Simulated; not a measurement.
# Epitaxial strain in InGa3N4: moduli and critical thickness

Method: DFT PBEsol, scalar-relativistic, plane waves, PAW. (420 eV cutoff, 12×12×4 k-mesh, Gaussian smearing of 0.02 eV, no spin polarisation)

Reference structure (relaxed):

```
In Ga N
1.0
     3.26399    0.00000    0.00000
    -1.63199    2.82670    0.00000
     0.00000    0.00000   10.71344
In Ga N
1 3 4
Direct
  0.00000 0.00000 0.99786
  0.66667 0.33333 0.25936
  0.66667 0.33333 0.73802
  0.00000 0.00000 0.49855
  0.66667 0.33333 0.07984
  0.66667 0.33333 0.55610
  0.00000 0.00000 0.31671
  0.00000 0.00000 0.79536
```

The a-b plane is strained alike in both directions, as on a substrate, while c and the atoms relax within the symmetry that the strain leaves. Stress is positive in compression; energies are free energies at the smearing used, per atom.

```tsv
strain (%)	c (Å)	σ in plane (GPa)	ΔE (meV/atom)
-2.0	10.8283	7.60	11.36
-1.0	10.7711	3.67	2.77
+0.0	10.7134	0.00	0.00
+1.0	10.6557	-3.39	2.65
+2.0	10.5984	-6.52	10.37
```

Get the biaxial modulus twice, from the stresses and from the energies of the innermost pair.

From stress: M = −Δσ/Δε = (3.67 − (-3.39)) / 0.020 = 353 GPa. Two in-plane directions each store σε/2, so the energy density is Mε²: M = (mean ΔE)/(V ε²) = 2.71 meV / (12.356 Å³ × 0.010²) × 0.16022 GPa Å³/meV = 352 GPa. The two agree.

How well does Mε², with M from the stresses, predict the outermost points?

10.9 meV predicted against 11.4 computed at -2.0 %; 10.9 meV predicted against 10.4 computed at +2.0 %. The departures hold terms beyond second order and the noise of the energies.

How does c respond, and up to what thickness can a film with 1 % or 2 % misfit stay coherent on a thick substrate?

c answers with ε_c = −0.54 ε. In an isotropic solid that ratio is 2ν/(1 − ν), so ν = r/(2 + r) = 0.21. A film of thickness h stores Mε²h per area, 35.3 mJ/m² per nm at 1 %. The Matthews–Blakeslee balance for pure edge misfit dislocations, h = b/(8πf(1 + ν)) × (ln(h/b) + 1), with b taken as the in-plane vector a = 3.26 Å, solved by iteration, gives 3.7 nm at f = 1 % and 1.3 nm at 2 %. This is an isotropic estimate in which the moduli cancel; the real Burgers vector, glide system, anisotropy and slow kinetics can shift it by a factor of a few, mostly upward.

Cost: 5 runs of about 3.6 core-minutes in all, on AMD EPYC 9R45 (Zen 5) (shared hosts).

Ordered InGa3N4 is stiff in the basal plane, and its stiffness depends on the sign of the strain. The stress rises to 7.60 GPa at -2.0 % but reaches only -6.52 GPa at +2.0 %, and the energies are skewed the same way. This is ordinary bond anharmonicity: shortened cation–nitrogen bonds meet steepening repulsion, while stretched ones soften. A single modulus therefore slightly underestimates the load in a compressed film, the case expected on GaN, whose in-plane lattice constant is smaller.

The c axis offsets only part of the in-plane area change, so the cell volume is not conserved. The polar covalent tetrahedral network resists bond bending as well as stretching, which limits how far tilting bonds can relieve the strain.

Doubling the misfit cuts the coherent thickness by more than half, from 3.7 nm to 1.3 nm, because the logarithmic dislocation term shrinks too. The smaller value is barely more than one c repeat, where a continuum dislocation balance can hardly be taken literally.
